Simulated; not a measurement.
Crystal: CsI.

```
Cs I
1.0
     4.56670    0.00000    0.00000
     0.00000    4.56670    0.00000
     0.00000    0.00000    4.56670
Cs I
1 1
Direct
  0.00000 0.00000 0.00000
  0.50000 0.50000 0.50000
```

| Quantity | Value |
| --- | --- |
| Program | unnamed code |
| Task | relaxation of cell and atoms |
| Functional | PBEsol |
| Dispersion | D3(BJ) |
| Potentials or basis | built-in PAW |
| Cutoff | 420 eV (not typed: the program's choice for these potentials) |
| k mesh | 6 × 6 × 6 |
| Occupations | fermi-dirac, width 0.05 eV |
| Spin | no spin polarisation |

At the start: volume 47.62 Å³/atom.

**Question.** How do energy, volume and symmetry change on relaxing?

**Answer.** It ends after 5 steps and the volume is 42.42 Å³/atom (-10.9 %); space group Pm-3m (No. 221, to 0.05 Å).

The path:
```
step  energy change (eV)  largest force (eV/Å)  volume (Å³)
   1              0.0000                0.0000        95.24
   2             -0.0278                0.0000        91.57
   3             -0.0489                0.0000        82.78
   4             -0.0514                0.0000        84.84
   5             -0.0508                0.0000        84.84
```

Final structure:
```
Cs I
1.0
     4.39407    0.00000    0.00000
     0.00000    4.39407    0.00000
     0.00000    0.00000    4.39407
Cs I
1 1
Cartesian
  0.0000 0.0000 0.0000
  2.1970 2.1970 2.1970
```

Caveat: the plane-wave basis is chosen anew once the cell has moved, so the energies of steps on either side of that aren't comparable; the volume moved by -11 % from the deposited cell, more than functionals usually miss; the PAW data sets come from PBE, with cores solved anew for the run's functional, which leaves a small shift of forces and pressure.

Timing: the PBEsol+D3(BJ) cell relaxation behind this (2 atoms in its input) needed 9.5 s (wall time) on 2 threads of Intel Xeon at 2.5 GHz (Skylake/Cascade Lake), with a peak memory of 0.42 GiB. Command: `dft run input.yaml --threads 2 --pin off --max-ram 5632MiB --backend cpu --events-out ev --progress --plain --runs-dir out`. The host was shared with other jobs. The program was a development build.
